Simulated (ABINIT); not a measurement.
TiMo:

```
CELL_PARAMETERS angstrom
1.59357 -2.36042 0.00000
1.59357 2.36042 0.00000
0.00000 0.00000 4.25072
ATOMIC_POSITIONS crystal
Mo 0.00000 0.00000 0.00000
Ti 0.50000 0.50000 0.50000
```

The cell comes from a database or a generator and needn't be the stable form of this composition.

Base run:

```yaml
Program: ABINIT 10.8.3 (patched build)
Functional: PBEsol
Potentials_or_basis: PseudoDojo NC SR PBEsol v0.4.1 standard
Cutoff: 1034 eV
k_mesh: 16 × 16 × 10
Occupations: fermi-dirac, width 0.136 eV
Spin: no spin polarisation
```

Its results: band gap on the k mesh none (metal or under the smearing width); pressure -6.2 GPa.

Question: The run is repeated on the same cell with these changes: k mesh from 16 × 16 × 10 to 8 × 8 × 4; occupations from fermi-dirac, width 0.136 eV to fermi-dirac, width 0.05 eV. What comes out?

Answer: Band gap on the k mesh none (metal or under the smearing width); pressure -6.9 GPa.

Caveats: some runs use coarse meshes.

Timing: of two timed runs behind this (inputs of 2 atoms), the shorter took 29 s of wall time and the longer 6 min, on 4 MPI ranks of Arm Neoverse V2. Of these: PBEsol single point, 29 s. The hosts were shared, so the times are rough.
